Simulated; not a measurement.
## Pressure against volume: LiBi

```xyz
2
Lattice="3.3206 0.0000 0.0000 0.0000 3.3206 0.0000 0.0000 0.0000 4.3198" Properties=species:S:1:pos:R:3 pbc="T T T"
Li    1.6603    1.6603    2.1599
Bi    0.0000    0.0000    0.0000
```

The cell is the one relaxed in the Materials Project (mp-22902), not relaxed further here; entries there can be hypothetical.

No spin–orbit coupling, which matters for the heavy atoms here.

Methods: DFT, r2SCAN, all-electron LAPW, scalar-relativistic; DFT, r2SCAN, PAW with the program's default frozen-core files, scalar-relativistic.

For LAPW: a Γ-centred 10×10×8 k mesh, Fermi–Dirac smearing of 0.03 eV, basis error target 0.5 meV/atom, no spin polarisation. PAW takes a cutoff of 500 eV at this cell (files made with PBE, cores remade for this functional). The runs share mesh, smearing and spin set-up. Plane-wave (PAW) pressures include the program's estimate of the Pulay term.

The cell above is scaled evenly, with fractional coordinates and shape held.

(1) Estimate the equilibrium volume and bulk modulus that LAPW (all electrons) gives for this fixed shape.

## Answers

(1) V0 = 23.95 Å³/atom, B0 = 39 GPa, B0′ = 4.4, from a third-order Birch–Murnaghan fit to these pressures:
```
V/V(cell)  V (Å³/atom)  P, LAPW (GPa)  P, PAW (GPa)
   0.9405       22.399           3.00          2.99
   0.9700       23.101           1.51          1.50
   1.0000       23.816           0.22          0.22
   1.0300       24.530          -0.88         -0.88
   1.0600       25.245          -1.81         -1.81
```

Timing: 10 timed runs behind this (inputs of 2 atoms) needed 10 to 36 s of wall time each (median 28 s), on one thread (processor not recorded). The program was a development build.
